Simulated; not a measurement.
Crystal: GdCd.

```
CELL_PARAMETERS angstrom
3.75959 0.00000 0.00000
0.00000 3.75959 0.00000
0.00000 0.00000 3.75959
ATOMIC_POSITIONS crystal
Gd 0.50000 0.50000 0.50000
Cd 0.00000 0.00000 0.00000
```

The cell comes from a database or a generator and needn't be the stable form of this composition.

* Program: an electronic-structure code
* Task: single point
* Functional: PBE
* Potentials or basis: built-in PAW
* Cutoff: 420 eV (not typed: the program's choice for these potentials)
* k mesh: 7 × 7 × 7
* Occupations: fermi-dirac, width 0.05 eV
* Spin: collinear spin, ferromagnetic start
* Starting moments: [7.0, 0.0] μB

On this cell: pressure 1.2 GPa; largest force zero by symmetry; net moment 7.51 μB per cell; site moments Gd +7.16; Cd +0.03 μB; band gap on the k mesh none (metal or under the smearing width).

The same run follows on a disturbed copy (atoms moved at random, drawn with an rms of 0.05 Å):

```
Gd Cd
1.0
     3.75959    0.00000    0.00000
     0.00000    3.75959    0.00000
     0.00000    0.00000    3.75959
Gd Cd
1 1
Direct
  0.49383 0.49465 0.50910
  0.00944 0.00637 0.99499
```

Task: What does the disturbed cell give?

Result: The energy (extrapolated to zero smearing) moves by +6.0 meV/atom; pressure 1.3 GPa; largest force 0.267 eV/Å; net moment 7.51 μB per cell; site moments Gd +7.14; Cd +0.03 μB; band gap on the k mesh none (metal or under the smearing width).

Forces in eV/Å, atoms in the order of the input:
```
Gd   0.173  0.130 -0.157
Cd  -0.173 -0.130  0.157
```

Stress tensor (GPa, compression positive):
```
 1.33  0.08 -0.09
 0.08  1.35 -0.07
-0.09 -0.07  1.34
```

Caveats: spin-orbit coupling is left out, which moves the levels of the heavy elements; without U or exact exchange the f levels are misplaced, which can close gaps and shift moments and volumes.

Cost: of two timed runs behind this (PBE single point; inputs of 2 atoms), the shorter needed 2.4 s of wall time and the longer 28 s, on 2 threads of Arm Neoverse V2. Launch command: `dft run input.yaml --threads 2 --pin off --max-ram 5120MiB --backend cpu --events-out ev --progress --plain --runs-dir out`. The hosts were shared, so the times are rough. The program was a development build.
